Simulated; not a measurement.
**MgZnO2: what symmetry allows forces and stress to be**

```
Mg Zn O
1.0
     1.50048    0.86630    4.95132
    -1.50048    0.86630    4.95132
     0.00000   -1.73260    4.95132
Mg Zn O
1 1 2
Cartesian
  0.0000 0.0000 -0.1776
  0.0000 0.0000 7.5341
  0.0000 0.0000 3.9414
  0.0000 0.0000 10.9830
```

Computed with DFT PBEsol, scalar-relativistic, plane waves, PAW.

Plane waves to 420 eV, a k mesh through Γ of 12×12×12 on the computed 4-atom cell and Gaussian smearing (0.02 eV); no spin polarisation.

This distorted cell has space group R3m, with 6 operations.

Problem. Without a calculation: in which directions can each atom feel a force?

Solution. A force must be left unchanged by every operation that keeps its atom in place, so it lies in the space that those operations leave fixed. Atoms that the group maps onto each other feel forces of one size.
```
atom site symmetry operations at the site equivalent to atom allowed force (Cartesian)
 Mg1             3m                       6                   1   along (0.00, 0.00, 1.00)
 Zn2             3m                       6                   2   along (0.00, 0.00, 1.00)
  O3             3m                       6                   3   along (0.00, 0.00, 1.00)
  O4             3m                       6                   4   along (0.00, 0.00, 1.00)
```

That leaves 4 independent force components of 12, tied by 1 condition that the forces sum to zero, so 3 remain. A relaxation in this cell that keeps the symmetry moves the atoms in these directions alone.

Problem. And the stress tensor?

Solution. It must be invariant under the point group, which leaves 2 independent components: yz, xz, xy vanish; xx = yy.

Problem. Do the computed values obey this?

Solution. Yes. Forces (eV/Å):
```
Mg1  0.000  0.000  3.768
Zn2  0.000  0.000 -2.581
O3   0.000  0.000 -3.292
O4   0.000  0.000  2.105
```

Stress (GPa, compression positive, xx yy zz yz xz xy): 6.16 6.16 -4.74 0.00 0.00 0.00. The program imposes the same operations on density, forces and stress, so this confirms the analysis and is no independent test of the calculation.

Run time: the PBEsol single point behind this (4 atoms in its input) took 53 s of wall time on one thread (processor not recorded). The command was `dft run input.yaml --threads 1 --pin off --max-ram 1331MiB --backend cpu --events-out ev --progress --plain --runs-dir out`. The program was a development build.
